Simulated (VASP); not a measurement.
# BaO2 (I4/mmm) in VASP: further runs, part 2 of 2

VASP 6.6.1.

## Step 3: Relaxation of cell and atoms, PW91

INCAR reads:

```
  ALGO = Normal
  EDIFF = 1E-6
  EDIFFG = -0.02
  ENCUT = 600
  GGA = 91
  IBRION = 2
  ISIF = 3
  ISMEAR = -1
  LASPH = T
  LCHARG = F
  LREAL = F
  LWAVE = F
  NELM = 80
  NSW = 60
  PREC = Accurate
  SIGMA = 0.05
```

KPOINTS reads:

```
k-points
0
Gamma
  10 10 10
```

POSCAR reads:

```
BaO2
1.0
   -1.9008000000      1.9008000000      3.3893000000
    1.9008000000     -1.9008000000      3.3893000000
    1.9008000000      1.9008000000     -3.3893000000
Ba O
1 2
Direct
    0.0000000000      0.0000000000      0.0000000000
    0.6093000000      0.6093000000      0.0000000000
    0.3907000000      0.3907000000      0.0000000000
```

Potentials or basis: VASP PAW PBE potentials, release 64 (Ba_sv, O).

On the command line:

```sh
$ cat potpaw_PBE.64/Ba_sv/POTCAR potpaw_PBE.64/O/POTCAR > POTCAR
$ mpirun -np 1 vasp_std > vasp.out
```

OUTCAR:

```text
EDIFF = 1E-6
   EDIFFG = -0.02
   ENCUT = 600
   GGA = 91
   IBRION = 2
   ISIF = 3
   ISMEAR = -1
   LASPH = T
   LREAL = F
   NELM = 80
   NSW = 60
   PREC = Accurate

 ion  position               nearest neighbor table
   1  0.000  0.000  0.000-   2 2.65   3 2.65   2 2.79   2 2.79   2 2.79   3 2.79   3 2.79   3 2.79
                             2 2.79   3 2.79
   2  0.609  0.609  0.000-   3 1.48   1 2.65   1 2.79   1 2.79   1 2.79   1 2.79
   3  0.391  0.391  0.000-   2 1.48   1 2.65   1 2.79   1 2.79   1 2.79   1 2.79

  LATTYP: Found a body centered tetragonal cell.
 ALAT       =     3.8016000000
 C/A-ratio  =     1.7830913300

  Lattice vectors:

 A1 = (  -1.9008000000,   1.9008000000,   3.3893000000)
 A2 = (   1.9008000000,  -1.9008000000,   3.3893000000)
 A3 = (   1.9008000000,   1.9008000000,  -3.3893000000)

Analysis of symmetry for initial positions (statically):
[... 198 lines left out ...]
     12       5.7794      0.00000
     13       7.1740      0.00000
     14       7.6328      0.00000
[... 636 lines left out ...]
--------------------------------------- Ionic step        7  -------------------------------------------

 number of electron      22.0000001 magnetization

 Free energy of the ion-electron system (eV)
  ---------------------------------------------------
  ext. energy  EPLUGINS =         0.00000000
  ---------------------------------------------------
  free energy    TOTEN  =       -17.56222211 eV

  energy without entropy =      -17.56222211  energy(sigma->0) =      -17.56222211

 E-fermi :   3.1904     XC(G=0):  -9.7831

 val. band max:        2.1116142532   @ k =   0.5000   0.5000   0.5000
 cond. band min:       4.3730742368   @ k =   0.5000   0.5000   0.5000
 fundamental gap:      2.2614599835
 Fermi energy:         3.1903603705

 k-point     1 :       0.0000    0.0000    0.0000
  band No.  band energies     occupation
      1     -24.1995      2.00000
      2     -18.1960      2.00000
      3     -12.1622      2.00000
      4      -9.0671      2.00000
      5      -9.0183      2.00000
      6      -9.0183      2.00000
      7      -3.8984      2.00000
      8      -1.2089      2.00000
      9      -1.2089      2.00000
     10       1.0687      2.00000
     11       1.0687      2.00000
     12       5.4144      0.00000
     13       6.5954      0.00000
     14       6.9194      0.00000
[... 445 lines left out ...]
  FREE ENERGIE OF THE ION-ELECTRON SYSTEM (eV)
  ---------------------------------------------------
  free  energy   TOTEN  =       -17.5622221063 eV

  energy  without entropy=      -17.5622221063  energy(sigma->0) =      -17.56222211

 reached required accuracy - stopping structural energy minimisation
```

CONTCAR:

```text
BaO2
   1.00000000000000
    -1.9303927185220409    1.9303927185220409    3.4797532689966411
     1.9303927185220409   -1.9303927185220409    3.4797532689966411
     1.9303927185220409    1.9303927185220409   -3.4797532689966411
  Ba              O
     1     2
Direct
     0.0000000000000000    0.0000000000000000    0.0000000000000000
     0.6081303940928801    0.6081303940928801    0.0000000000000000
     0.3918696059071199    0.3918696059071199    0.0000000000000000

  0.00000000E+00  0.00000000E+00  0.00000000E+00
  0.00000000E+00  0.00000000E+00  0.00000000E+00
  0.00000000E+00  0.00000000E+00  0.00000000E+00
```

Run time: 10 min. Hardware: 1 thread of AMD EPYC 7R13 (Zen 3), shared host; peak memory 0.24 GiB.

Results:

```yaml
Free_energy: -17.5622 eV
Relaxed_volume: 17.29 Å³/atom
Relaxed_cell: a = 4.423 Å, b = 4.423 Å, c = 4.423 Å, α = 128.24°, β = 128.24°, γ = 76.23°
Space_group_after_relaxing_to_0.05_Å: I4/mmm (No. 139)
Energy_gained_by_relaxing: 13.4 meV/atom
Ionic_steps: 7
Pressure_after_relaxing: -0.1 GPa
Largest_force_after_relaxing: 0.011 eV/Å
Band_gap_on_the_k_mesh: 2.26 eV, direct
```

Forces in eV/Å, atoms in the order of the input:
```
Ba   0.000  0.000  0.000
O    0.000  0.000 -0.011
O    0.000  0.000  0.011
```

The path:
```
step  energy change (eV)  largest force (eV/Å)  pressure (GPa)  volume (Å³)
   1              0.0000                0.3259            4.81        48.98
   2             -0.0088                1.0539           -2.12        52.54
   3             -0.0305                0.4802            0.80        50.85
   4             -0.0382                0.1607           -0.30        52.19
   5             -0.0395                0.0245           -0.02        51.81
   6             -0.0400                0.0193           -0.04        51.83
   7             -0.0403                0.0108           -0.05        51.87
```

Final structure:
```xyz
3
Lattice="-1.9304 1.9304 3.4798 1.9304 -1.9304 3.4798 1.9304 1.9304 -3.4798" Properties=species:S:1:pos:R:3 pbc="T T T"
Ba    0.0000    0.0000    0.0000
O     0.0000    0.0000    4.2323
O     0.0000    0.0000    2.7272
```

Caveat: the PAW data sets were made with another functional, which shifts forces and pressure a little; spin-orbit coupling is left out, which moves the levels of the heavy elements. Zero-point motion and thermal expansion aren't in these numbers.

## Step 4: Relaxation of cell and atoms, AM05

INCAR reads:

```
PREC = Accurate
ENCUT = 600
EDIFF = 1E-6
ISMEAR = -1
SIGMA = 0.05
LREAL = F
LASPH = T
NELM = 80
ALGO = Normal
ISIF = 3
LWAVE = F
LCHARG = F
GGA = AM
IBRION = 2
NSW = 60
EDIFFG = -0.01
```

KPOINTS reads:

```
regular mesh
0
Gamma
  10 10 10
```

POSCAR is that of step 3.

Potentials or basis: VASP PAW PBE potentials, release 64 (Ba_sv, O).

On the command line:

```sh
$ cat potpaw_PBE.64/Ba_sv/POTCAR potpaw_PBE.64/O/POTCAR > POTCAR
$ mpirun -np 1 vasp_std > vasp.out
```

OUTCAR:

```text
PREC = Accurate
   ENCUT = 600
   EDIFF = 1E-6
   ISMEAR = -1
   LREAL = F
   LASPH = T
   NELM = 80
   ISIF = 3
   GGA = AM
   IBRION = 2
   NSW = 60
   EDIFFG = -0.01

 ion  position               nearest neighbor table
   1  0.000  0.000  0.000-   2 2.65   3 2.65   2 2.79   2 2.79   2 2.79   3 2.79   3 2.79   3 2.79
                             2 2.79   3 2.79
   2  0.609  0.609  0.000-   3 1.48   1 2.65   1 2.79   1 2.79   1 2.79   1 2.79
   3  0.391  0.391  0.000-   2 1.48   1 2.65   1 2.79   1 2.79   1 2.79   1 2.79

  LATTYP: Found a body centered tetragonal cell.
 ALAT       =     3.8016000000
 C/A-ratio  =     1.7830913300

  Lattice vectors:

 A1 = (  -1.9008000000,   1.9008000000,   3.3893000000)
 A2 = (   1.9008000000,  -1.9008000000,   3.3893000000)
 A3 = (   1.9008000000,   1.9008000000,  -3.3893000000)

Analysis of symmetry for initial positions (statically):
[... 198 lines left out ...]
     12       5.7510      0.00000
     13       7.0925      0.00000
     14       7.5945      0.00000
[... 636 lines left out ...]
--------------------------------------- Ionic step        7  -------------------------------------------

 number of electron      22.0000000 magnetization

 Free energy of the ion-electron system (eV)
  ---------------------------------------------------
  ext. energy  EPLUGINS =         0.00000000
  ---------------------------------------------------
  free energy    TOTEN  =       -17.67954818 eV

  energy without entropy =      -17.67954818  energy(sigma->0) =      -17.67954818

 E-fermi :   3.4995     XC(G=0):  -9.9668

 val. band max:        2.4056901271   @ k =   0.5000   0.5000   0.5000
 cond. band min:       4.4936083626   @ k =   0.5000   0.5000   0.5000
 fundamental gap:      2.0879182355
 Fermi energy:         3.4995209507

 k-point     1 :       0.0000    0.0000    0.0000
  band No.  band energies     occupation
      1     -24.0298      2.00000
      2     -18.2969      2.00000
      3     -11.7627      2.00000
      4      -8.7485      2.00000
      5      -8.7332      2.00000
      6      -8.7332      2.00000
      7      -3.9447      2.00000
      8      -1.1518      2.00000
      9      -1.1518      2.00000
     10       1.2783      2.00000
     11       1.2783      2.00000
     12       5.5964      0.00000
     13       6.8991      0.00000
     14       7.5240      0.00000
[... 445 lines left out ...]
  FREE ENERGIE OF THE ION-ELECTRON SYSTEM (eV)
  ---------------------------------------------------
  free  energy   TOTEN  =       -17.6795481805 eV

  energy  without entropy=      -17.6795481805  energy(sigma->0) =      -17.67954818

 reached required accuracy - stopping structural energy minimisation
```

OSZICAR:

```text
N       E                     dE             d eps       ncg     rms          rms(c)
DAV:   1     0.142342713694E+03    0.14234E+03   -0.13021E+04  3060   0.155E+03
DAV:   2    -0.123917333891E+02   -0.15473E+03   -0.15080E+03  4056   0.284E+02
[... 52 lines left out ...]
   6 F= -.17679470E+02 E0= -.17679470E+02  d E =-.273256E-03
       N       E                     dE             d eps       ncg     rms          rms(c)
DAV:   1    -0.176801514830E+02   -0.68191E-03   -0.57489E-02  3060   0.200E+00    0.135E-01
DAV:   2    -0.176797476399E+02    0.40384E-03   -0.88708E-04  4082   0.250E-01    0.765E-02
DAV:   3    -0.176795488696E+02    0.19877E-03   -0.38124E-04  4201   0.153E-01    0.118E-02
DAV:   4    -0.176795480900E+02    0.77963E-06   -0.11449E-05  3635   0.284E-02    0.613E-03
DAV:   5    -0.176795481805E+02   -0.90528E-07   -0.15599E-06  3143   0.119E-02
   7 F= -.17679548E+02 E0= -.17679548E+02  d E =-.351796E-03
```

Run time: 7 min. Hardware: 1 thread of AMD EPYC 7R13 (Zen 3), shared host; peak memory 0.23 GiB.

Results:

- Free energy: -17.6795 eV
- Relaxed volume: 16.69 Å³/atom
- Relaxed cell: a = 4.367 Å, b = 4.367 Å, c = 4.367 Å, α = 128.12°, β = 128.12°, γ = 76.44°
- Space group after relaxing (to 0.05 Å): I4/mmm (No. 139)
- Energy gained by relaxing: 2.2 meV/atom
- Ionic steps: 7
- Pressure after relaxing: 0.0 GPa
- Band gap on the k mesh: 2.09 eV, direct

Step by step:
| step | energy change (eV) | largest force (eV/Å) | pressure (GPa) | volume (Å³) |
| --- | --- | --- | --- | --- |
| 1 | 0.0000 | 0.1896 | 1.41 | 48.98 |
| 2 | -0.0058 | 0.0828 | 0.15 | 50.01 |
| 3 | -0.0058 | 0.0698 | 0.21 | 49.96 |
| 4 | -0.0056 | 0.1898 | -0.52 | 50.26 |
| 5 | -0.0062 | 0.0479 | -0.12 | 50.09 |
| 6 | -0.0065 | 0.0234 | -0.06 | 50.08 |
| 7 | -0.0066 | 0.0013 | 0.00 | 50.07 |

Final structure:
```xyz
3
Lattice="-1.9102 1.9102 3.4307 1.9102 -1.9102 3.4307 1.9102 1.9102 -3.4307" Properties=species:S:1:pos:R:3 pbc="T T T"
Ba    0.0000    0.0000    0.0000
O     0.0000    0.0000    4.1697
O     0.0000    0.0000    2.6917
```

Levels at points of the mesh, in eV from the valence-band top:
```csv
k point,band 8,band 9,band 10,band 11,band 12,band 13,band 14,band 15
"(0.00, 0.00, 0.00)",-3.56,-3.56,-1.13,-1.13,3.19,4.49,5.12,6.91
"(0.50, 0.00, 0.00)",-4.80,-4.65,-0.44,-0.30,3.06,4.88,5.87,7.03
"(0.50, 0.50, 0.00)",-3.31,-3.22,-2.23,-0.26,4.83,6.20,6.39,7.78
"(0.50, 0.50, 0.50)",-3.56,-3.56,0.00,0.00,2.09,4.29,5.71,7.78
```

Caveat: the PAW data sets were made with another functional, which shifts forces and pressure a little; spin-orbit coupling is left out, which moves the levels of the heavy elements. Zero-point motion and thermal expansion aren't in these numbers.

## Step 5: Relaxation of cell and atoms, optB86b-vdW

INCAR reads:

```
  AGGAC = 0.0
  ALGO = Normal
  EDIFF = 1E-7
  EDIFFG = -0.005
  ENCUT = 600
  GGA = MK
  IBRION = 2
  ISIF = 3
  ISMEAR = -1
  LASPH = True
  LCHARG = False
  LREAL = False
  LUSE_VDW = True
  LWAVE = False
  NELM = 60
  NSW = 40
  PARAM1 = 0.1234
  PARAM2 = 1.0
  PREC = Accurate
  SIGMA = 0.05
```

KPOINTS reads:

```
k-points
0
Gamma
  10 10 10
```

POSCAR is that of step 4.

On the command line:

```sh
$ cat potpaw_PBE.64/Ba_sv/POTCAR potpaw_PBE.64/O/POTCAR > POTCAR
$ mpirun -np 1 vasp_std > vasp.out
```

Run time: 9.6 min. Hardware: 1 thread of Intel Xeon 6975P-C (Granite Rapids), shared host; peak memory 0.53 GiB.

Results (log left out):

```yaml
Free_energy: -12.4365 eV
Relaxed_volume: 16.80 Å³/atom
Relaxed_cell: a = 4.381 Å, b = 4.381 Å, c = 4.381 Å, α = 128.25°, β = 128.25°, γ = 76.22°
Space_group_after_relaxing_to_0.05_Å: I4/mmm (No. 139)
Energy_gained_by_relaxing: 5.0 meV/atom
Ionic_steps: 10
Pressure_after_relaxing: 0.0 GPa
Band_gap_on_the_k_mesh: 2.29 eV, direct
```

Step by step:
```tsv
step	energy change (eV)	largest force (eV/Å)	pressure (GPa)	volume (Å³)
1	0.0000	0.4221	2.80	48.98
2	0.0131	1.0004	-2.07	51.03
3	-0.0118	0.2192	0.69	49.79
4	-0.0147	0.0267	-0.13	50.47
5	-0.0147	0.0303	-0.12	50.45
6	-0.0149	0.0110	0.03	50.40
7	-0.0150	0.0315	0.10	50.37
8	-0.0150	0.0453	-0.03	50.40
9	-0.0150	0.0050	0.04	50.38
10	-0.0150	0.0019	0.01	50.41
```

Final structure:
```
CELL_PARAMETERS angstrom
-1.91205 1.91205 3.44710
1.91205 -1.91205 3.44710
1.91205 1.91205 -3.44710
ATOMIC_POSITIONS crystal
Ba 0.00000 0.00000 0.00000
O 0.60919 0.60919 0.00000
O 0.39081 0.39081 0.00000
```

Levels at points of the mesh, in eV from the valence-band top:
```tsv
k point	band 7	band 8	band 9	band 10	band 11	band 12	band 13	band 14	band 15
(0.00, 0.00, 0.00)	-6.05	-3.28	-3.28	-1.10	-1.10	3.37	4.69	4.85	7.15
(0.50, 0.00, 0.00)	-4.78	-4.52	-4.35	-0.43	-0.30	2.98	5.01	5.99	7.19
(0.50, 0.50, 0.00)	-5.46	-3.08	-2.96	-2.18	-0.25	4.57	6.32	6.63	7.88
(0.50, 0.50, 0.50)	-5.07	-3.30	-3.30	0.00	0.00	2.29	4.06	5.93	8.03
```

Caveat: the PAW data sets were made with another functional, which shifts forces and pressure a little; spin-orbit coupling is left out, which moves the levels of the heavy elements. A k mesh can miss the band edges.

## Step 6: Relaxation of cell and atoms, vdW-DF2

INCAR reads:

```
  AGGAC = 0.0
  ALGO = Fast
  EDIFF = 1E-6
  EDIFFG = -0.01
  ENCUT = 600
  GGA = ML
  IBRION = 2
  ISIF = 3
  ISMEAR = -1
  LASPH = True
  LCHARG = False
  LREAL = False
  LUSE_VDW = True
  LWAVE = False
  NELM = 80
  NSW = 60
  PREC = Accurate
  SIGMA = 0.05
  ZAB_VDW = -1.8867
```

KPOINTS is that of step 5.

POSCAR is that of step 5.

Potentials or basis: VASP PAW PBE potentials, release 64 (Ba_sv, O).

On the command line:

```sh
$ cat potpaw_PBE.64/Ba_sv/POTCAR potpaw_PBE.64/O/POTCAR > POTCAR
$ mpirun -np 1 vasp_std > vasp.out
```

Run time: 10 min. Hardware: 1 thread of Intel Xeon 6975P-C (Granite Rapids), shared host; peak memory 0.53 GiB.

It converged, with:

```yaml
Free_energy: -12.3095 eV
Relaxed_volume: 18.25 Å³/atom
Relaxed_cell: a = 4.509 Å, b = 4.509 Å, c = 4.509 Å, α = 128.39°, β = 128.39°, γ = 76.00°
Space_group_after_relaxing_to_0.05_Å: I4/mmm (No. 139)
Energy_gained_by_relaxing: 63.3 meV/atom
Ionic_steps: 10
Pressure_after_relaxing: 0.0 GPa
Band_gap_on_the_k_mesh: 2.60 eV, direct
```

Step by step:
```csv
step,energy change (eV),largest force (eV/Å),pressure (GPa),volume (Å³)
1,0.0000,1.2699,10.88,48.98
2,-0.0082,1.8582,-4.52,57.26
3,-0.1574,0.7390,1.84,52.79
4,-0.1880,0.0417,-0.52,55.13
5,-0.1883,0.1164,-0.32,54.90
6,-0.1892,0.0445,0.20,54.61
7,-0.1892,0.0260,0.17,54.64
8,-0.1897,0.0109,0.12,54.65
9,-0.1898,0.0224,0.11,54.66
10,-0.1898,0.0009,0.03,54.75
```

Final structure:
```
Ba O
1.0
    -1.96270    1.96270    3.55290
     1.96270   -1.96270    3.55290
     1.96270    1.96270   -3.55290
Ba O
1 2
Direct
  0.00000 0.00000 0.00000
  0.60977 0.60977 0.00000
  0.39023 0.39023 0.00000
```

Levels at points of the mesh, in eV from the valence-band top:
```csv
k point,band 9,band 10,band 11,band 12,band 13,band 14
"(0.00, 0.00, 0.00)",-2.87,-0.93,-0.93,3.56,4.20,4.49
"(0.50, 0.00, 0.00)",-3.73,-0.40,-0.26,2.66,4.97,5.84
"(0.50, 0.50, 0.00)",-2.65,-1.85,-0.22,3.94,6.07,6.49
"(0.50, 0.50, 0.50)",-2.95,0.00,0.00,2.60,3.47,5.71
```

Caveat: the PAW data sets were made with another functional, which shifts forces and pressure a little; spin-orbit coupling is left out, which moves the levels of the heavy elements; the volume moved by +12 % from the deposited cell, more than functionals usually miss.

## Step 7: The runs side by side

| level | gap on the mesh (eV) | pressure (GPa) | relaxed volume (Å³/atom) |
| --- | --- | --- | --- |
| PW91 | 2.26 | -0.1 | 17.29 |
| AM05 | 2.09 | 0.0 | 16.69 |
| optB86b-vdW | 2.29 | 0.0 | 16.80 |
| vdW-DF2 | 2.60 | 0.0 | 18.25 |

Alike in all rows: task relaxation of cell and atoms; potentials or basis VASP PAW PBE potentials, release 64 (Ba_sv, O); no spin polarisation; cell relaxed; k mesh 10 × 10 × 10; cutoff (eV) 600; smearing fermi-dirac 0.05 eV.

Caveats: the PAW data sets were made with another functional, which shifts forces and pressure a little; spin-orbit coupling is left out, which moves the levels of the heavy elements; the volume moved by +12 % from the deposited cell, more than functionals usually miss (some runs).

Total energies depend on the potentials used, so only differences within one code and one set of settings carry meaning.
